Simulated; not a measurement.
# Infrared modes and screening in NaLuO2 (R-3m)

Perturbation theory with PBEsol on the PBEsol cell, ground state and force constants on an 8×8×8 mesh. No spin polarisation and no zero-point or thermal motion.

The symmetry is R-3m (No. 166, trigonal); a = 3.306 Å, c = 16.476 Å in the conventional setting, 13.00 Å³ an atom. Na has 6 O at 2.49 Å; Lu has 6 O at 2.23 Å; O has 3 Lu at 2.23 Å and 3 Na at 2.49 Å.

```
Na Lu O
1.0
     1.65303    0.95438    5.49184
    -1.65303    0.95438    5.49184
     0.00000   -1.90875    5.49184
Na Lu O
1 1 2
Direct
  0.00000 0.00000 0.00000
  0.50000 0.50000 0.50000
  0.23671 0.23671 0.23671
  0.76329 0.76329 0.76329
```

Optical modes without the longitudinal term:

| ω (cm⁻¹) | degeneracy | IR intensity, summed over the level ((D/Å)²/amu) |
| --- | --- | --- |
| 132 | 2 | 0.03 |
| 240 | 1 | 4.99 |
| 258 | 2 | 44.02 |
| 359 | 1 | 6.54 |
| 385 | 2 | 0.00 |
| 496 | 1 | 0.00 |

The zone-centre optical frequencies run from 132 to 496 cm⁻¹, none imaginary (the rest of the zone wasn't tested). With the long-range field the highest mode reaches 539 cm⁻¹. Of the real levels 4 are infrared active, the strongest at 258 cm⁻¹.

The electronic dielectric tensor ε∞ is 4.03 along x and y, 3.13 along z. With the ions relaxed, ε⁰ is 17.6 along x and y, 8.8 along z. Born charges, averaged over directions: Na +1.12, Lu +3.46, O -2.29 e.

For comparison, on the r2SCAN cell the mean ε∞ is 3.67 with PBE (ground state on 8×8×8; least gap 3.77 eV).

The runs are scalar-relativistic, without spin-orbit coupling.

Run times: 6 timed runs behind this took 7.6 s to 4 min of wall time each (median 30 s), on 2 threads of Arm Neoverse V1. For example: PBE band structure (4 atoms), 7.6 s; PBEsol relaxation (4 atoms), 23 s; PBE relaxation (4 atoms), 26 s; r2SCAN relaxation (4 atoms), 34 s; PBEsol phonon run, 4 min. The times give a sense of scale, and aren't a controlled comparison. The hosts were shared with other jobs. The program was a development build.
